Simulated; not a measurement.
**GeAs: frozen-core PAW against all-electron methods**

```
CELL_PARAMETERS angstrom
-1.83025 1.83025 3.00348
1.83025 -1.83025 3.00348
1.83025 1.83025 -3.00348
ATOMIC_POSITIONS crystal
Ge 0.00000 0.00000 0.00000
As 0.41400 0.41400 0.00000
```

Atom numbers follow the list: Ge1, As2.

The geometry is COD entry 1528444, unchecked; take it as a test cell. The listed cell was then made from it by scaling, straining or moving an atom.

Levels of theory: DFT, PBE, PAW with the program's default frozen-core files, scalar-relativistic; DFT, PBE, all-electron LAPW, scalar-relativistic.

For PAW: a Γ-centred 13×13×15 k mesh, Fermi–Dirac smearing of 0.05 eV, cutoff 420 eV, no spin polarisation; this mesh doesn't keep the crystal's whole symmetry, which leaves small spurious terms. LAPW targets a basis error of 1 meV/atom. The runs share mesh, smearing and spin set-up. Plane-wave (PAW) pressures include the program's estimate of the Pulay term.

Stress and pressure are positive in compression.

The change that made this cell: z strained by +3 % at fixed volume.

| quantity | PAW | LAPW |
| --- | --- | --- |
| pressure (GPa) | 3.78 | 3.80 |
| stress xx (GPa) | 4.42 | 4.44 |
| stress zz (GPa) | 2.50 | 2.50 |
| stress xy (GPa) | -0.16 | -0.16 |
| force on Ge1, z (eV/Å) | -0.179 | -0.178 |
| force on As2, z (eV/Å) | 0.179 | 0.178 |

PAW's pressure differs from the LAPW value by -0.02 GPa.

Timing: of two timed runs behind this (inputs of 2 atoms), the shorter needed 64 s of wall time and the longer 9.4 min, on one thread (processor not recorded). The program was a development build.
